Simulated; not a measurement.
## Ta (Im-3m), rigid cleavage

Level of theory: DFT PBE, scalar-relativistic, plane waves, PAW. Settings: plane waves to 420 eV, k-mesh 16×10×5 (Γ-centred), Gaussian smearing 0.15 eV. Spin–orbit coupling is left out, which can shift energies with elements as heavy as these. No spin polarisation. Energies are free energies at this smearing, counted from the undisturbed cell; pressure is positive in compression.

Zero of the scan (as given, not relaxed at this level; it stands at 3.1 GPa):

```
Ta
1.0
    -1.65128    1.65128   -1.65128
    -3.30256   -3.30256    0.00000
    -1.65128    4.95384    8.25640
Ta
7
Direct
  0.71429 0.57143 0.07141
  0.00000 0.00000 0.92855
  0.14286 0.71429 0.35712
  0.42857 0.14286 0.21426
  0.57143 0.85714 0.64284
  0.85714 0.28571 0.49998
  0.28571 0.42857 0.78569
```

The cut lies on the cell's a–b face, a (-1 1 2) plane (indices in the standard cell, whose axes needn't be the Cartesian ones shown) of area 13.36 Å², between layers 1.35 Å apart. Vector c is lengthened by d along the normal with the atoms' Cartesian places fixed: one unrelaxed cut a cell. The cell is metallic on the mesh throughout.

Q: Over the sampled range (-0.30 to 6.00), is the undisturbed cell the lowest point?

A: Yes, every other sampled point lies higher.

The scan:

```
d (Å) energy (J/m²)
-0.30           0.71
-0.15           0.18
 0.00           0.00
 0.25           0.21
 0.50           0.79
 0.75           1.53
 1.00           2.29
 1.50           3.56
 2.00           4.43
 3.00           5.30
 4.50           5.65
 6.00           5.69
```

Cost: 12 runs of about 30 core-minutes in all, on Arm Neoverse V2 (shared hosts).